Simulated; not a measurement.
Runs of the program on NbRu. The structure is tetragonal, space group P4/mmm (No. 123). Conventional cell: a = 3.000 Å, b = 3.000 Å, c = 3.380 Å, α = 90.00°, β = 90.00°, γ = 90.00°. Around Ru (site symmetry 4/mmm) lie 8 Nb at 2.71 Å and 4 Ru at 3.00 Å. Nb (site symmetry 4/mmm) has 8 Ru at 2.71 Å and 4 Nb at 3.00 Å as nearest neighbours.

| task | level | potentials or basis | spin | U | k mesh | cutoff (eV) | smearing | driver | hubbard projectors | double counting | method | eos | other keys | mesh quality | gap on the mesh (eV) | pressure (GPa) |
| --- | --- | --- | --- | --- | --- | --- | --- | --- | --- | --- | --- | --- | --- | --- | --- | --- |
| density of states | r2SCAN+D4 | built-in PAW | off | - | 9 × 9 × 8 | 500 | fermi-dirac 0.05 eV | chain | - | - | - | - | - | not flagged | none | 8.5 |
| density of states | r2SCAN+D4 | built-in PAW | off | - | 9 × 9 × 8 | 500 | fermi-dirac 0.05 eV | - | - | - | - | - | - | not flagged | none | 8.5 |
| atomic charges | r2SCAN+rVV10+U | built-in PAW | off | Nb d U = 8 eV, Ru d U = 5.3 eV | 9 × 9 × 8 | 500 | gaussian 0.15 eV | chain | all-electron-atomic | fll (the default) | - | - | - | not flagged | none | (a) |
| phonons | PBEsol+D4+U | built-in PAW | off | Nb d U = 4.5 eV, Ru d U = 6.2 eV | 3 × 3 × 3 | 420 | fermi-dirac 0.05 eV | chain | all-electron-ortho-atomic | fll (the default) | fd | - | - | coarse | none | - |
| electron localisation function | PBEsol+D3(BJ)+ATM | built-in PAW | SOC, no magnetisation | - | 9 × 9 × 8 | 420 | cold 0.1 eV | chain | - | - | - | - | - | not flagged | none | -1.1 |
| single point | r2SCANh+D4 | built-in PAW | off | - | 6 × 6 × 6 | 500 | fermi-dirac 0.05 eV | calculator | - | - | - | - | basis.ecutwfc = 500 eV | not flagged | none | 6.0 |

Alike in all rows: cell as given.

Problem. Fill in the values left out.

Solution. (a) 4.5.

Caveats: some runs use coarse meshes; pairwise dispersion overbinds metals, which lowers pressure and volume; the PAW data sets were made with another functional, which shifts forces and pressure a little (some runs); U without spin polarisation on a metal has little footing (some runs); the U is typed as a test and isn't derived for this compound (some runs); the PAW data sets come from PBE, with cores solved anew for the run's functional, which leaves a small shift of forces and pressure (some runs); the thresholds are loose for stress (some runs).

A k mesh can miss the band edges, and rows without SOC leave out spin-orbit coupling on Nb, Ru.

A gap of «none» marks a metal or a gap under the smearing width.

The runs don't all hold the same shells in valence.

Time and hardware: 6 timed runs behind this took 7.1 s to 1.7 min of wall time each (median 24 s), on 2 threads of Arm Neoverse V1. Of these: r2SCANh+D4 single point (2 atoms), 34 s; PBEsol+D4+U phonon run, 1.7 min. This isn't a like-for-like benchmark. The hosts were shared with other jobs. The program was a development build.
